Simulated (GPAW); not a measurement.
# In2O3 (P1) in GPAW: notebook

Runs on In2O3. Level: PBE. Tasks: dielectric tensor.

Everything below comes from runs of GPAW 26.7.0. Logs are shortened: lines on timing, memory, paths and dates and some standing lists are left out, and cuts for length are marked. The log counts tension as positive stress, the text compression.

### Step 1. The cell of the first run

The typed cell holds 10 atoms: a = 5.782 Å, b = 5.782 Å, c = 5.782 Å, α = 56.65°, β = 56.65°, γ = 56.65°.

### Step 2. Dielectric tensor, PBE (all O atoms moved 0.5 Å in one direction)

run.py

```python
import numpy as np
from ase import Atoms
from ase.dft.bandgap import bandgap
from ase.io import write
from gpaw import GPAW, PW
from gpaw.response.df import DielectricFunction

atoms = Atoms(['In', 'In', 'In', 'In', 'O', 'O', 'O', 'O', 'O', 'O'],
              cell=[[2.7434997, 1.58396029, 4.83667],
                    [-2.7434997, 1.58396029, 4.83667],
                    [0.0, -3.16792058, 4.83667]],
              scaled_positions=[[0.41758365, 0.30982298, 0.34966594],
                                [0.20296365, 0.09520298, 0.13504594],
                                [0.70296365, 0.59520298, 0.63504594],
                                [0.91758365, 0.80982298, 0.84966594],
                                [0.50781757, 0.98365801, 0.25509604],
                                [0.20981757, 0.57965801, 0.95709604],
                                [0.91181757, 0.28165801, 0.55309604],
                                [0.41181757, 0.07965801, 0.75509604],
                                [0.70981757, 0.48365801, 0.05309604],
                                [0.00781757, 0.78165801, 0.45709604]],
              pbc=True)

calc = GPAW(mode=PW(600),
            xc='PBE',
            kpts={'size': (3, 3, 3), 'gamma': True},
            occupations={'name': 'fermi-dirac', 'width': 0.001},
            nbands=69,
            convergence={'density': 1e-06},
            maxiter=150,
            txt='gpaw.txt')
atoms.calc = calc
energy = atoms.get_potential_energy()
calc.write('gs.gpw')
write('result.traj', atoms)
print(f'Energy: {energy:.6f} eV')
print('Fermi level:', round(calc.get_fermi_level(), 4), 'eV')
print(f'Gap: {bandgap(calc)[0]:.4f} eV, direct: {bandgap(calc, direct=True)[0]:.4f} eV')

for size in [(2, 2, 2)]:
    name = 'x'.join(str(n) for n in size)
    dense = calc.fixed_density(kpts={'size': size, 'gamma': True},
                               nbands=130, convergence={'bands': 124, 'eigenstates': 1e-7},
                               update_fermi_level=True, txt=f'dense-{name}.txt')
    dense.write(f'{name}.gpw', mode='all')
    df = DielectricFunction(f'{name}.gpw', frequencies=np.array([0.0]), hilbert=False, eta=0.001,
                            ecut=80, nbands=124, intraband=False, txt=f'df-{name}.txt')
    for xc in ['LR0.1']:
        for direction in ['x', 'y', 'z', [0, 1, 1], [1, 0, 1], [1, 1, 0]]:
            e0, e = df.get_macroscopic_dielectric_constant(xc=xc, direction=direction)
            print(f'{name} {xc} {direction}: {e0:.4f} without, {e:.4f} with local fields')
```

Potentials or basis: GPAW PAW data sets (gpaw-data 1.2.1), pw.

On the command line:

```console
$ OMP_NUM_THREADS=1 python run.py
```

gpaw.txt:

```text
__  _  _
 | _ |_)|_||  |
 |__||  | ||/\| - 26.7.0

Input parameters:
  mode=PW(ecut=600.0),
  convergence={'density': 1e-06},
  kpts=MonkhorstPack(size=(3, 3, 3), gamma=True),
  maxiter=150,
  nbands=69,
  occupations=Occupations(name='fermi-dirac', width=0.001),
  xc=XC(name='PBE')

Diagonalizing LCAO Hamiltonian
Converting LCAO to pw mode

              In

           O  In
                  O
          O
                O
        O
              IO

              In

Atoms  # Å, Bohr magnetons
|   | symbol |         x |         y |         z |    initial magnetic moments |
|---|--------|-----------|-----------|-----------|-----------------------------|
| 0 |     In |  0.295641 |  0.044469 |  5.209445 | ( 0.0000,  0.0000,  0.0000) |
| 1 |     In |  0.295641 |  0.044469 |  2.095306 | ( 0.0000,  0.0000,  0.0000) |
| 2 |     In |  0.295641 |  0.044469 |  9.350311 | ( 0.0000,  0.0000,  0.0000) |
| 3 |     In |  0.295641 |  0.044469 | 12.464450 | ( 0.0000,  0.0000,  0.0000) |
| 4 |      O | -1.305468 |  1.554314 |  8.447591 | ( 0.0000,  0.0000,  0.0000) |
| 5 |      O | -1.014657 | -1.781506 |  8.447591 | ( 0.0000,  0.0000,  0.0000) |
| 6 |      O |  1.728843 |  0.138254 |  8.447591 | ( 0.0000,  0.0000,  0.0000) |
| 7 |      O |  0.911280 | -1.613606 |  6.029256 | ( 0.0000,  0.0000,  0.0000) |
| 8 |      O |  0.620469 |  1.722214 |  6.029256 | ( 0.0000,  0.0000,  0.0000) |
| 9 |      O | -2.123031 | -0.197546 |  6.029256 | ( 0.0000,  0.0000,  0.0000) |

Unit cell  # Å
| periodic |         x |         y |        z |  lengths |    angles |
|----------|-----------|-----------|----------|----------|-----------|
|      yes |  2.743500 |  1.583960 | 4.836670 | 5.781790 | 56.654507 |
|      yes | -2.743500 |  1.583960 | 4.836670 | 5.781790 | 56.654507 |
|      yes |  0.000000 | -3.167921 | 4.836670 | 5.781790 | 56.654507 |

Number of symmetries: 1
Symmetry operations  # r_c * U_cc + t_c -> r_c
|   | kind |            matrix            |
|---|------|------------------------------|
| 0 |  E   |  1, 0, 0,  0, 1, 0,  0, 0, 1 |

BZ-sampling:
  Number of BZ points: 27
  Number of IBZ points: 14

  Monkhorst-Pack size: [3, 3, 3]
  Monkhorst-Pack shift: [0, 0, 0]

K-points  # in reciprocal-cell coordinates
|     |                                coordinates |     weight |
|-----|--------------------------------------------|------------|
|   0 | (  0.00000000,   0.00000000,   0.00000000) | 0.03703704 |
|   1 | (  0.00000000,   0.00000000,   0.33333333) | 0.07407407 |
|   2 | (  0.00000000,   0.33333333,  -0.33333333) | 0.07407407 |
|   3 | (  0.00000000,   0.33333333,   0.00000000) | 0.07407407 |
|   4 | (  0.00000000,   0.33333333,   0.33333333) | 0.07407407 |
|   5 | (  0.33333333,  -0.33333333,  -0.33333333) | 0.07407407 |
|   6 | (  0.33333333,  -0.33333333,   0.00000000) | 0.07407407 |
|   7 | (  0.33333333,  -0.33333333,   0.33333333) | 0.07407407 |
|   8 | (  0.33333333,   0.00000000,  -0.33333333) | 0.07407407 |
|   9 | (  0.33333333,   0.00000000,   0.00000000) | 0.07407407 |
| ... |                                            |            |
|  13 | (  0.33333333,   0.33333333,   0.33333333) | 0.07407407 |

Plane wave coefficients: 4213
Cutoff: 600.0 eV

Spin-components: 1 (collinear spins)
Bands:           69
Projectors:      54
Spin-degeneracy: 2
Datatype:        complex128

Parallelization:
  kpt:    1
  domain: 1
  band:   1

Density:
  Valence electrons: 88.0
  Components: 1
  Grid points: [35 35 35]
  Charge: 0.0  # |e|

Potential:
  Grid points: [35 35 35]

species:
  In:
    name:    Indium
    Z:       49.0
    valence: 13
    core:    36
    charge:  0.0  # [|e|]
    compensation charges:
      type: gauss
      rc: 0.36  # [Å]
      lmax: 2
    cutoffs:
      filter: 2.09  # [Å]
      core: 2.48  # [Å]
    projectors
    | kind |    occ | energy [eV] | rcut [Å] |
    |------|--------|-------------|----------|
    |   5s |  2.000 |      -8.203 |    1.185 |
    |   5p |  1.000 |      -2.521 |    1.244 |
    |   4d | 10.000 |     -18.629 |    1.148 |
    |    s |        |      19.008 |    1.185 |
    |    p |        |      24.691 |    1.244 |
    |    d |        |       8.583 |    1.148 |

    Using partial waves for In as LCAO basis

  O:
    name:    Oxygen
    Z:       8.0
    valence: 6
    core:    2
    charge:  0.0  # [|e|]
    compensation charges:
      type: gauss
      rc: 0.21  # [Å]
      lmax: 2
    cutoffs:
      filter: 1.17  # [Å]
      core: 0.83  # [Å]
    projectors
    | kind |    occ | energy [eV] | rcut [Å] |
    |------|--------|-------------|----------|
    |   2s |  2.000 |     -23.961 |    0.688 |
    |   2p |  4.000 |      -9.029 |    0.598 |
    |    s |        |       3.251 |    0.688 |
    |    p |        |      18.182 |    0.598 |
    |    d |        |       0.000 |    0.619 |

    Using partial waves for O as LCAO basis

Reference energy: -652146.792447  # eV

eigensolver:
  PPCG
  Converge bands: occupied
  niter=2

density mixing:
  MSR1-Mixer
  Pratt-step length: 0.05
  Maximum mixing coefficient: 0.75
  Old densities: 10
  SVD Regularization: 0.005
  Good broyden scale: 1.0
  Trust region scale: 1.0
  Backstep threshold: 4.0
  History deletion threshold: 6.0
  Fourier metric: weight=20.0, sigma=0.015

occupation numbers:
  Fermi-Dirac:
    width: 0.0010  # eV

poisson solver:
  ecut: 4800.0  # eV

xc functional:
  name: PBE with 2 nearest neighbor stencil

convergence criteria:
- Maximum integral of absolute [dens]ity change: 1e-06 electrons / valence electron
- Maximum [total energy] change in last 3 cyles: 0.0005 eV / valence electron
- Maximum integral of absolute [eigenst]ate change: 4e-08 eV^2 / valence electron
maximum number of iterations: 150

SCF iterations
|iter     | |      energy | eigst |  dens |
|---------|-|-------------|-------|-------|
|iter:   1| |  -61.129977 | +0.12 |       |
|iter:   2| |  -58.226360 | -1.34 | -0.89 |
|iter:   3| |  -50.397163 | -0.43 | -0.94 |
|iter:   4| |  -50.357749 | -2.45 | -1.52 |
|iter:   5| |  -50.362525c| -2.87 | -1.78 |
|iter:   6| |  -50.349979c| -3.44 | -2.39 |
|iter:   7| |  -50.350379c| -4.82 | -2.89 |
|iter:   8| |  -50.350547c| -5.45 | -3.25 |
|iter:   9| |  -50.350548c| -6.11 | -3.78 |
|iter:  10| |  -50.350546c| -6.98 | -4.11 |
|iter:  11| |  -50.350547c| -7.43c| -4.81 |
|iter:  12| |  -50.350547c| -7.90c| -5.13 |
|iter:  13| |  -50.350547c| -8.33c| -5.54 |
|iter:  14| |  -50.350547c| -8.78c| -6.01c|

Converged in 14 steps
Energy contributions relative to reference atoms: (reference = -652146.792447)

Energy contributions:
  Kinetic:         236.428740
  Coulomb:        -205.066199
  Zero:              0.288485
  External:          0.000000
  Xc:              -82.001572
  Entropy:          -0.000000
  Spinorbit:         0.000000
  ----------------------------
  Free energy:     -50.350547
  Extrapolated:    -50.350547

dipole moment: (-1.229619, -0.040906, 0.002995)  # |e|*Ang

Fermi level: 5.966
Eigenvalues  # (at kpt = [0.000, 0.000, 0.000])
| band index |      eig [eV] | occ [0-2] |
|------------|---------------|-----------|
|          0 |       -12.570 |     2.000 |
|        ... |               |           |
|         36 |         4.931 |     2.000 |
|         37 |         5.146 |     2.000 |
|         38 |         5.224 |     2.000 |
|         39 |         5.304 |     2.000 |
|         40 |         5.341 |     2.000 |
|         41 |         5.586 |     2.000 |
[... 8 lines left out ...]
|         50 |        15.010 |     0.000 |
|         51 |        15.587 |     0.000 |
|        ... |               |           |
|         68 |        25.181 |     0.000 |

Gap: 1.299 eV
Transition (v -> c):
  (s=0, k=6, n=43, [0.33, -0.33, 0.00]) -> (s=0, k=0, n=44, [0.00, 0.00, 0.00])
Direct/indirect transitions are different
Direct gap: 1.321 eV
Transition at: (s=0, k=0, n=43, [0.00, 0.00, 0.00])
# Writing to gs.gpw (mode='')
```

It took 8.7 min on 1 thread of Arm Neoverse V1, shared host; peak memory 0.74 GiB.

The run converged, but some of its settings lie outside the range that counts as converged, so its numbers aren't taken as properties of the crystal.

Results:

```yaml
Free_energy: -50.3505 eV
Band_gap_on_the_k_mesh: 1.30 eV, indirect (least direct gap 1.32 eV)
Electronic_dielectric_tensor_diagonal: 12.51, 10.44, 11.38
```

Caveat: the k mesh is coarse (spacing up to 0.70 Å⁻¹), so the values aren't converged; the long-wavelength limit can be off by a per cent or two; spin-orbit coupling is left out, which moves the levels of the heavy elements.

### Step 3. Dielectric tensor, PBE (all O atoms moved 0.5 Å in one direction)

run.py: that of step 2 with these lines changed.

```diff
@@ -47,3 +47,3 @@
                             ecut=80, nbands=124, intraband=False, txt=f'df-{name}.txt')
-    for xc in ['LR0.1']:
+    for xc in ['LR0.2']:
         for direction in ['x', 'y', 'z', [0, 1, 1], [1, 0, 1], [1, 1, 0]]:
```

Potentials or basis: GPAW PAW data sets (gpaw-data 1.2.1), pw.

On the command line:

```console
$ OMP_NUM_THREADS=1 python run.py
```

gpaw.txt:

```text
__  _  _
 | _ |_)|_||  |
 |__||  | ||/\| - 26.7.0

Input parameters:
  mode=PW(ecut=600.0),
  convergence={'density': 1e-06},
  kpts=MonkhorstPack(size=(3, 3, 3), gamma=True),
  maxiter=150,
  nbands=69,
  occupations=Occupations(name='fermi-dirac', width=0.001),
  xc=XC(name='PBE')

Diagonalizing LCAO Hamiltonian
Converting LCAO to pw mode

              In

           O  In
                  O
          O
                O
        O
              IO

              In

Atoms  # Å, Bohr magnetons
|   | symbol |         x |         y |         z |    initial magnetic moments |
|---|--------|-----------|-----------|-----------|-----------------------------|
[... 160 lines left out ...]
|iter:   3| |  -50.397163 | -0.43 | -0.94 |
|iter:   4| |  -50.357749 | -2.45 | -1.52 |
|iter:   5| |  -50.362525c| -2.87 | -1.78 |
|iter:   6| |  -50.349979c| -3.44 | -2.39 |
|iter:   7| |  -50.350379c| -4.82 | -2.89 |
|iter:   8| |  -50.350547c| -5.45 | -3.25 |
|iter:   9| |  -50.350548c| -6.11 | -3.78 |
|iter:  10| |  -50.350546c| -6.98 | -4.11 |
|iter:  11| |  -50.350547c| -7.43c| -4.81 |
|iter:  12| |  -50.350547c| -7.90c| -5.13 |
|iter:  13| |  -50.350547c| -8.33c| -5.54 |
|iter:  14| |  -50.350547c| -8.78c| -6.01c|

Converged in 14 steps
Energy contributions relative to reference atoms: (reference = -652146.792447)

Energy contributions:
  Kinetic:         236.428740
  Coulomb:        -205.066199
  Zero:              0.288485
  External:          0.000000
  Xc:              -82.001572
  Entropy:          -0.000000
  Spinorbit:         0.000000
  ----------------------------
  Free energy:     -50.350547
  Extrapolated:    -50.350547

dipole moment: (-1.229619, -0.040906, 0.002995)  # |e|*Ang

Fermi level: 5.966
Eigenvalues  # (at kpt = [0.000, 0.000, 0.000])
| band index |      eig [eV] | occ [0-2] |
|------------|---------------|-----------|
|          0 |       -12.570 |     2.000 |
|        ... |               |           |
|         36 |         4.931 |     2.000 |
|         37 |         5.146 |     2.000 |
|         38 |         5.224 |     2.000 |
|         39 |         5.304 |     2.000 |
|         40 |         5.341 |     2.000 |
|         41 |         5.586 |     2.000 |
[... 8 lines left out ...]
|         50 |        15.010 |     0.000 |
|         51 |        15.587 |     0.000 |
|        ... |               |           |
|         68 |        25.181 |     0.000 |

Gap: 1.299 eV
Transition (v -> c):
  (s=0, k=6, n=43, [0.33, -0.33, 0.00]) -> (s=0, k=0, n=44, [0.00, 0.00, 0.00])
Direct/indirect transitions are different
Direct gap: 1.321 eV
Transition at: (s=0, k=0, n=43, [0.00, 0.00, 0.00])
# Writing to gs.gpw (mode='')
```

stdout:

```text
Energy: -50.350547 eV
Fermi level: 5.9659 eV
Gap: 1.2986 eV, direct: 1.3206 eV
2x2x2 LR0.2 x: 11.7702 without, 13.6680 with local fields
2x2x2 LR0.2 y: 9.9883 without, 11.2068 with local fields
2x2x2 LR0.2 z: 10.8799 without, 12.3125 with local fields
2x2x2 LR0.2 [0, 1, 1]: 11.0681 without, 12.6333 with local fields
2x2x2 LR0.2 [1, 0, 1]: 11.8454 without, 13.7139 with local fields
2x2x2 LR0.2 [1, 1, 0]: 11.6514 without, 13.5058 with local fields
```

df-2x2x2.txt:

```text
FrequencyGridDescriptor(from 0.000 to 0.000 eV, 1 points)
FrequencyGridDescriptor(from 0.000 to 0.000 eV, 1 points)

Calculating chi0 body with:
    Ground state adapter containing:
    Number of spins: 1
    Number of kpoints: 8
    Number of irreducible kpoints: 8
    Number of completely occupied states: 44
    Number of partially occupied states: 44

    Linear response parametrization:
    q_c: [0.0, 0.0, 0.0]
    Number of frequency points: 1
    Planewave cutoff: 80.0
    Number of bands: 124
    Number of planewaves: 199
    Broadening (eta): 0.001

Integrating chi0 body.

Symmetries of q_c:
    Direct symmetries (Uq -> q): 1
    Indirect symmetries (TUq -> q): 1
In total 2 allowed symmetries.

Integral kind: response function

Calculating chi0 optical extensions with:
    Ground state adapter containing:
    Number of spins: 1
    Number of kpoints: 8
    Number of irreducible kpoints: 8
    Number of completely occupied states: 44
    Number of partially occupied states: 44

    Linear response parametrization:
    Number of frequency points: 1
    Planewave cutoff: 80.0
    Number of bands: 124
    Number of planewaves: 199
    Broadening (eta): 0.001
Integrating chi0 head and wings.

Symmetries of q_c:
    Direct symmetries (Uq -> q): 1
    Indirect symmetries (TUq -> q): 1
In total 2 allowed symmetries.

Integral kind: response function wings

Finished calculating chi0

Calculating LR kernel with alpha = 0.2
Calculating LR kernel with alpha = 0.2
Calculating LR kernel with alpha = 0.2
Calculating LR kernel with alpha = 0.2
Calculating LR kernel with alpha = 0.2
Calculating LR kernel with alpha = 0.2
```

Run time: 8.7 min. Hardware: 1 thread of Arm Neoverse V1, shared host; peak memory 0.74 GiB.

These settings aren't checked as converged: the numbers below hold their error.

Results:

```
Free energy                             : -50.3505 eV
Band gap on the k mesh                  : 1.30 eV, indirect (least direct gap 1.32 eV)
Electronic dielectric tensor (diagonal) : 13.67, 11.21, 12.31
```

Caveat: the k mesh is coarse (spacing up to 0.70 Å⁻¹), so the values aren't converged; the long-wavelength limit can be off by a per cent or two; spin-orbit coupling is left out, which moves the levels of the heavy elements.

(Part 1 of 2 ends here.)
